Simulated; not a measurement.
input.yaml

```yaml
crystal:
  lattice:
    - [-3.2952053948, 3.2952053948, 2.8773847265]
    - [3.2952053948, -3.2952053948, 2.8773847265]
    - [3.2952053948, 3.2952053948, -2.8773847265]
  atoms:
    - { symbol: Rh, position: [0.25, 0.25, 0.0] }
    - { symbol: Rh, position: [0.75, 0.75, 0.0] }
    - { symbol: Pb, position: [0.6649382461, 0.1649382461, 0.8298764923] }
    - { symbol: Pb, position: [0.1649382461, 0.3350617539, 0.5] }
    - { symbol: Pb, position: [0.3350617539, 0.8350617539, 0.1701235077] }
    - { symbol: Pb, position: [0.8350617539, 0.6649382461, 0.5] }
basis:
  ecutwfc: 500
kpoints:
  mp_grid: { grid: [8, 8, 8] }
hamiltonian:
  xc: r2scan
scf:
  occupations: { method: gaussian, width: 0.1 }
output:
  forces: true
  stress: true
  eigenvalues: true
relax:
  adjacent_minimum: "off"
  f_tol: 0.01
  max_steps: 30
  cell: { stress_tol: 0.1, fix: [volume] }
```

Run as
```bash
dft run input.yaml --threads 1 --pin off --max-ram 2560MiB --backend cpu --events-out ev --progress --plain --runs-dir out
```

The calculation used DFT r2SCAN, scalar-relativistic, plane waves, PAW.

Abridged output:

```
Pseudopotentials: kind: paw
Pseudopotential: Rh, paw, valence charge 17, recommended cutoff 500 eV (meta_gga)
Pseudopotential: Pb, paw, valence charge 14, recommended cutoff 500 eV (meta_gga)
Functional definition: r2SCAN
Crystal: 6 atoms, lattice volume = 124.975 Å³
Basis set: ecut = 500 eV, 3131 PW (Γ), exchange–correlation on 160×160×160 points (64 copies of the dense FFT grid, shifted against one another)
Bands: 54, of which v1, the nominal top of the filled ones, is band 45 counted from 1 (44 counted from 0)
Symmetry: 16 space group operations
Space group: I4/mcm (ITA 140), of the structure as read, at distance tolerance 5.0e-5 Å
k-points: 59 of 512
Initial density: superposition of atomic densities (neutral atoms: chi_scale 0, normalization atom), corrected by the library's trained network
Initial wavefunctions: pseudopotential atomic-orbital guess
Functional: x = r2scan, c = r2scan; τ floored in thin density (d = 2e-4 eV/Å³)
SCF iter   1: F=—  HF=-60514.424382 eV  |F-HF|=—  |Δ(HF+E_count)|=         —  Δρ=9.69e-3  dr2=9.14e-2  dr2_τ=3.42e-2  ethr=1.77e-3  ⟨swp⟩=8.8  Hψ=15097  notcnv=0  defer=29
SCF iter   2: F=—  HF=-60514.483742 eV  |F-HF|=—  |Δ(HF+E_count)|=   5.94e-2  Δρ=5.14e-3  dr2=1.92e-2  dr2_τ=2.00e-3  ethr=1.02e-4  ⟨swp⟩=2.0  Hψ=5061  notcnv=0  defer=179
SCF iter   3: F=—  HF=-60514.483077 eV  |F-HF|=—  |Δ(HF+E_count)|=   6.65e-4  Δρ=1.34e-3  dr2=2.74e-3  dr2_τ=2.42e-4  ethr=2.14e-5  ⟨swp⟩=2.1  Hψ=4634  notcnv=0  defer=179
SCF iter   4: F=—  HF=-60514.483363 eV  |F-HF|=—  |Δ(HF+E_count)|=   2.86e-4  Δρ=6.33e-4  dr2=4.94e-4  dr2_τ=2.58e-5  ethr=3.04e-6  ⟨swp⟩=2.8  Hψ=5002  notcnv=0  defer=179
SCF iter   5: F=—  HF=-60514.483643 eV  |F-HF|=—  |Δ(HF+E_count)|=   2.80e-4  Δρ=2.87e-4  dr2=1.52e-4  dr2_τ=5.32e-6  ethr=5.49e-7  ⟨swp⟩=2.0  Hψ=4011  notcnv=0  defer=179
SCF iter   6: F=—  HF=-60514.483688 eV  |F-HF|=—  |Δ(HF+E_count)|=   4.51e-5  Δρ=9.85e-5  dr2=1.49e-5  dr2_τ=1.39e-6  ethr=1.69e-7  ⟨swp⟩=2.0  Hψ=4013  notcnv=0  defer=179
SCF iter   7: F=—  HF=-60514.483693 eV  |F-HF|=—  |Δ(HF+E_count)|=   5.18e-6  Δρ=1.81e-5  dr2=6.52e-7  dr2_τ=2.46e-8  ethr=1.66e-8  ⟨swp⟩=2.0  Hψ=3733  notcnv=0  defer=179
SCF iter   8: F=—  HF=-60514.483693 eV  |F-HF|=—  |Δ(HF+E_count)|=   1.96e-7  Δρ=6.77e-6  dr2=1.20e-7  dr2_τ=3.00e-9  ethr=1.11e-10  ⟨swp⟩=11.7  Hψ=16591  notcnv=0
SCF iter   9: F=-60514.483693 eV  HF=-60514.483693 eV  |F-HF|=4.16e-8  |Δ(HF+E_count)|=   3.43e-9  Δρ=4.61e-6  dr2=5.42e-8  dr2_τ=1.65e-9  ethr=1.11e-10  ⟨swp⟩=4.1  Hψ=9775  notcnv=0
SCF 1 converged in 9 iterations: F = -60514.483693 eV  dr2 = 5.42e-8
relax step   1: F+E_penalty+E_count = -60514.48369331 eV  Δ(F+E_penalty+E_count) = +0.000e0 eV  max|allowed force component| = 5.401e-2 eV/Å  Δτ_max = 0.0000 Å  P = +6.785 GPa  Ω = 124.975 Å³  fix = [volume]  reactions: volume +6.785 GPa (9 SCF iters, dr2 threshold 1.00e-7 eV, accepted)
Initial density: handed on by an earlier stage of this run
Initial wavefunctions: those handed on with the density
SCF iter   1: F=—  HF=-60514.389670 eV  |F-HF|=—  |Δ(HF+E_count)|=         —  Δρ=1.94e-3  dr2=3.76e-3  dr2_τ=8.52e-2  ethr=4.08e-6  ⟨swp⟩=2.1  Hψ=13851  notcnv=0
SCF iter   2: F=—  HF=-60514.475684 eV  |F-HF|=—  |Δ(HF+E_count)|=   8.60e-2  Δρ=1.14e-3  dr2=1.00e-3  dr2_τ=5.07e-5  ethr=4.08e-6  ⟨swp⟩=2.8  Hψ=6016  notcnv=0
SCF iter   3: F=—  HF=-60514.475817 eV  |F-HF|=—  |Δ(HF+E_count)|=   1.33e-4  Δρ=6.54e-4  dr2=2.96e-4  dr2_τ=1.98e-5  ethr=1.11e-6  ⟨swp⟩=2.1  Hψ=3794  notcnv=0
SCF iter   4: F=—  HF=-60514.475903 eV  |F-HF|=—  |Δ(HF+E_count)|=   8.55e-5  Δρ=3.42e-4  dr2=1.63e-4  dr2_τ=1.06e-5  ethr=3.29e-7  ⟨swp⟩=2.4  Hψ=4318  notcnv=0
SCF iter   5: F=—  HF=-60514.475901 eV  |F-HF|=—  |Δ(HF+E_count)|=   1.88e-6  Δρ=1.05e-4  dr2=2.12e-5  dr2_τ=2.91e-7  ethr=1.81e-7  ⟨swp⟩=2.3  Hψ=3903  notcnv=0
SCF iter   6: F=—  HF=-60514.475902 eV  |F-HF|=—  |Δ(HF+E_count)|=   1.15e-6  Δρ=3.61e-5  dr2=2.54e-6  dr2_τ=4.50e-8  ethr=2.36e-8  ⟨swp⟩=2.1  Hψ=5219  notcnv=0
SCF iter   7: F=-60514.475902 eV  HF=-60514.475902 eV  |F-HF|=1.72e-8  |Δ(HF+E_count)|=   4.21e-7  Δρ=7.15e-6  dr2=8.82e-8  dr2_τ=3.51e-9  ethr=2.03e-10  ⟨swp⟩=5.4  Hψ=15558  notcnv=0
SCF 2 converged in 7 iterations: F = -60514.475902 eV  dr2 = 8.82e-8
relax step   2: F+E_penalty+E_count = -60514.47590247 eV  Δ(F+E_penalty+E_count) = +7.791e-3 eV  max|allowed force component| = 1.576e-1 eV/Å  Δτ_max = 0.0283 Å  P = +6.484 GPa  Ω = 124.975 Å³  energy of the carried Pulay correction = +1.969e-16 eV  fix = [volume]  (7 SCF iters, dr2 threshold 1.82e-7 eV, rejected (line search))
SCF iter   1: F=—  HF=-60514.435078 eV  |F-HF|=—  |Δ(HF+E_count)|=         —  Δρ=1.46e-3  dr2=2.32e-3  dr2_τ=4.68e-2  ethr=2.59e-6  ⟨swp⟩=2.2  Hψ=13419  notcnv=0
SCF iter   2: F=—  HF=-60514.484750 eV  |F-HF|=—  |Δ(HF+E_count)|=   4.97e-2  Δρ=7.75e-4  dr2=3.24e-4  dr2_τ=1.98e-5  ethr=2.58e-6  ⟨swp⟩=2.6  Hψ=5506  notcnv=0
SCF iter   3: F=—  HF=-60514.484859 eV  |F-HF|=—  |Δ(HF+E_count)|=   1.09e-4  Δρ=4.55e-4  dr2=1.44e-4  dr2_τ=4.10e-6  ethr=3.60e-7  ⟨swp⟩=2.1  Hψ=3757  notcnv=0
SCF iter   4: F=—  HF=-60514.484897 eV  |F-HF|=—  |Δ(HF+E_count)|=   3.74e-5  Δρ=8.73e-5  dr2=1.60e-5  dr2_τ=1.55e-7  ethr=1.60e-7  ⟨swp⟩=2.0  Hψ=4178  notcnv=0
SCF iter   5: F=—  HF=-60514.484896 eV  |F-HF|=—  |Δ(HF+E_count)|=   8.32e-7  Δρ=3.61e-5  dr2=2.87e-6  dr2_τ=2.77e-8  ethr=1.78e-8  ⟨swp⟩=2.1  Hψ=4967  notcnv=0
SCF iter   6: F=—  HF=-60514.484898 eV  |F-HF|=—  |Δ(HF+E_count)|=   2.27e-6  Δρ=8.82e-6  dr2=1.83e-7  dr2_τ=4.84e-9  ethr=3.19e-9  ⟨swp⟩=2.0  Hψ=5364  notcnv=0
SCF iter   7: F=—  HF=-60514.484898 eV  |F-HF|=—  |Δ(HF+E_count)|=   3.49e-8  Δρ=6.17e-6  dr2=9.85e-8  dr2_τ=2.11e-9  ethr=2.03e-10  ⟨swp⟩=2.2  Hψ=3903  notcnv=0
SCF iter   8: F=—  HF=-60514.484898 eV  |F-HF|=—  |Δ(HF+E_count)|=   9.42e-9  Δρ=2.75e-6  dr2=2.17e-8  dr2_τ=6.37e-10  ethr=1.09e-10  ⟨swp⟩=2.9  Hψ=5588  notcnv=0
SCF iter   9: F=—  HF=-60514.484898 eV  |F-HF|=—  |Δ(HF+E_count)|=   2.45e-9  Δρ=1.47e-6  dr2=5.74e-9  dr2_τ=2.53e-11  ethr=2.41e-11  ⟨swp⟩=2.0  Hψ=4205  notcnv=0
SCF iter  10: F=-60514.484898 eV  HF=-60514.484898 eV  |F-HF|=1.46e-11  |Δ(HF+E_count)|=   1.11e-9  Δρ=1.95e-7  dr2=5.83e-11  dr2_τ=1.47e-12  ethr=1.00e-12  ⟨swp⟩=5.3  Hψ=15769  notcnv=0
SCF 3 converged in 10 iterations: F = -60514.484898 eV  dr2 = 5.83e-11
relax step   3: F+E_penalty+E_count = -60514.48489820 eV  Δ(F+E_penalty+E_count) = -1.205e-3 eV  max|allowed force component| = 3.231e-3 eV/Å  Δτ_max = 0.0073 Å  P = +6.696 GPa  Ω = 124.975 Å³  energy of the carried Pulay correction = +1.693e-16 eV  fix = [volume]  reactions: volume +6.696 GPa (10 SCF iters, accepted)
Initial wavefunctions: pseudopotential atomic-orbital guess (no wavefunctions were taken with the density)
SCF iter   1: F=—  HF=-60514.484896 eV  |F-HF|=—  |Δ(HF+E_count)|=         —  Δρ=1.59e-6  dr2=2.87e-10  dr2_τ=1.11e-9  ethr=1.82e-8  ⟨swp⟩=4.3  Hψ=24853  notcnv=0
SCF iter   2: F=—  HF=-60514.484897 eV  |F-HF|=—  |Δ(HF+E_count)|=   1.01e-6  Δρ=7.82e-7  dr2=7.95e-11  dr2_τ=1.70e-10  ethr=1.00e-12  ⟨swp⟩=7.7  Hψ=20839  notcnv=0
SCF iter   3: F=-60514.484897 eV  HF=-60514.484897 eV  |F-HF|=1.19e-9  |Δ(HF+E_count)|=   6.04e-9  Δρ=3.24e-7  dr2=2.92e-11  dr2_τ=2.92e-11  ethr=1.00e-12  ⟨swp⟩=3.3  Hψ=10092  notcnv=0
SCF 4 converged in 3 iterations: F = -60514.484897 eV  dr2 = 2.92e-11
SCF converged after 3 iterations
Free energy (F): -60514.484897 eV
Harris-Foulkes:  -60514.484897 eV  (|F-HF|=1.19e-9)
Internal energy: -60514.472673 eV  (E = F + TS)
E sigma→0 (E₀):  -60514.478785 eV
Entropy (-TS):   -0.012224 eV (-2.037 meV/atom)
Fermi energy:    15.965420 eV
--- Per-component energies (eV) ---
  E_band       = -302.189559
  E_kinetic    = 2323.501672
  E_local      = -7764.199819  (includes V_loc(G=0)·N_el)
  E_nonlocal   = 2122.923319
  E_hartree    = 3047.504753
  E_xc         = -1266.917438
  E_vxc        = -1210.545923  (∫ρ·V_xc dr)
  E_paw        = -48962.433705  (= ΣΔE_a)
  E_vpaw       = -1954.050233  (= ΣTr[D̂ρ^β])
  E_aug_tail   = 0.001397  (compensation charges beyond the density's cutoff)
  E_vtau       = 85.170250  (kinetic-family band-sum trace: ∫τ·v_τ [+ j·A + Jᵃ·Aᵃ] dr)
  E_ewald      = -10017.974942
  E_core_change = 3.122091  (= ΣΔE_core)
  E_smearing   = -0.012224  (= −TS)
--- Forces (eV/Å), atoms counted from 1 ---
  atom   1  Rh     0.00000000     0.00000000     0.00000000
  atom   2  Rh     0.00000000     0.00000000     0.00000000
  atom   3  Pb    -0.00323044    -0.00323044     0.00000000
  atom   4  Pb     0.00323044    -0.00323044     0.00000000
  atom   5  Pb     0.00323044     0.00323044     0.00000000
  atom   6  Pb    -0.00323044     0.00323044     0.00000000
--- Stress (GPa, compression-positive) ---
        6.700565       0.000000       0.000000
        0.000000       6.700565       0.000000
        0.000000       0.000000       6.688301
  P = ⅓ Tr σ = 6.6965 GPa (66.965 kbar)
--- Band table (eV; the first three rows and the last of 59) ---
  k-point 0: bands = ["-64.3172", "-64.2995", "-31.5829", "-31.4791", "-31.4791", "-31.4572", "-31.4572", "-31.3676", "-1.9408", "-1.9239", "-1.8731", "-1.8647", "-1.8647", "-1.8487", "-1.8353", "-1.7460", "-1.7460", "-1.7216", "-1.6825", "-1.6349", "-1.6349", "-1.6143", "-1.5521", "-1.5521", "-1.5455", "-1.4914", "-1.4914", "-1.4633", "2.9697", "7.4930", "8.4426", "8.4426", "12.1552", "12.2554", "12.4836", "12.4836", "12.8117", "12.9152", "13.9690", "13.9690", "14.0638", "14.3634", "14.6994", "14.8206", "14.9101", "14.9101", "16.1374", "16.1374", "16.6287", "17.2899", "20.4108", "21.7209", "21.7209", "22.4449"]
  k-point 1: bands = ["-64.3172", "-64.2995", "-31.5830", "-31.4793", "-31.4790", "-31.4572", "-31.4572", "-31.3676", "-1.9681", "-1.9125", "-1.9029", "-1.8694", "-1.8538", "-1.8522", "-1.7881", "-1.7481", "-1.7294", "-1.7244", "-1.6934", "-1.6581", "-1.6372", "-1.5965", "-1.5556", "-1.5411", "-1.5363", "-1.5026", "-1.4987", "-1.4542", "3.0937", "7.3667", "8.2170", "8.4891", "11.7756", "12.3215", "12.5046", "12.6075", "12.7832", "13.1743", "13.2426", "13.8757", "13.9230", "14.2797", "14.8483", "14.8511", "15.0819", "15.5168", "15.9614", "16.6965", "17.1202", "17.6583", "20.5313", "20.6521", "20.7316", "23.1882"]
  k-point 2: bands = ["-64.3172", "-64.2995", "-31.5831", "-31.4798", "-31.4790", "-31.4573", "-31.4572", "-31.3677", "-2.0088", "-1.9081", "-1.9030", "-1.8809", "-1.8503", "-1.8384", "-1.7844", "-1.7532", "-1.7064", "-1.6961", "-1.6937", "-1.6876", "-1.6446", "-1.5776", "-1.5673", "-1.5438", "-1.5143", "-1.5118", "-1.4979", "-1.4437", "3.4626", "6.8937", "7.7484", "8.6095", "11.5709", "12.1254", "12.5422", "12.6107", "12.6876", "13.0993", "13.2221", "13.7292", "13.8395", "14.3090", "14.7334", "14.8591", "15.0068", "15.9872", "16.4755", "17.4457", "18.3397", "18.5691", "19.8811", "19.9591", "20.9635", "23.1101"]
  k-point 58: bands = ["-64.3172", "-64.2995", "-31.5839", "-31.4802", "-31.4802", "-31.4573", "-31.4573", "-31.3679", "-2.0084", "-1.9851", "-1.9508", "-1.8704", "-1.7892", "-1.7892", "-1.7852", "-1.7852", "-1.7337", "-1.7337", "-1.7080", "-1.6795", "-1.6406", "-1.5384", "-1.5299", "-1.5243", "-1.4857", "-1.4857", "-1.4794", "-1.4794", "6.3570", "6.3570", "6.3620", "7.0650", "10.0074", "10.1449", "11.7787", "11.7787", "12.8155", "12.8435", "13.3791", "14.0947", "14.5624", "14.6232", "14.6232", "14.9369", "16.5728", "17.9088", "19.0214", "19.0214", "19.3917", "19.3917", "19.6469", "22.1208", "22.1208", "22.5962"]
--- Relaxed structure (3 steps of the walk, 2 accepted, 1 SCFs on fresh bases) ---
  F+E_penalty+E_count = -60514.48489656 eV   max|allowed force component| = 3.230e-3 eV/Å   (the final SCF, on the basis selected at the relaxed cell)
  cell:  # Å, volume = 124.9749 Å³
    - [-3.29622904, 3.29622904, 2.87559784]
    - [3.29622904, -3.29622904, 2.87559784]
    - [3.29622904, 3.29622904, -2.87559784]
  atoms:
    - { symbol: Rh, position: [0.25, 0.25, 0.0] }
    - { symbol: Rh, position: [0.74999999, 0.74999999, 0.0] }
    - { symbol: Pb, position: [0.66414991, 0.16414991, 0.82829982] }
    - { symbol: Pb, position: [0.16414991, 0.33585008, 0.5] }
    - { symbol: Pb, position: [0.33585008, 0.83585008, 0.17170017] }
    - { symbol: Pb, position: [0.83585008, 0.66414991, 0.5] }
```

The relaxation met its thresholds.

It took 3.8 min on 1 thread of Arm Neoverse V1, with other jobs on the host, peak memory 0.88 GiB.

Spin–orbit coupling is left out, which can shift energies with elements as heavy as these.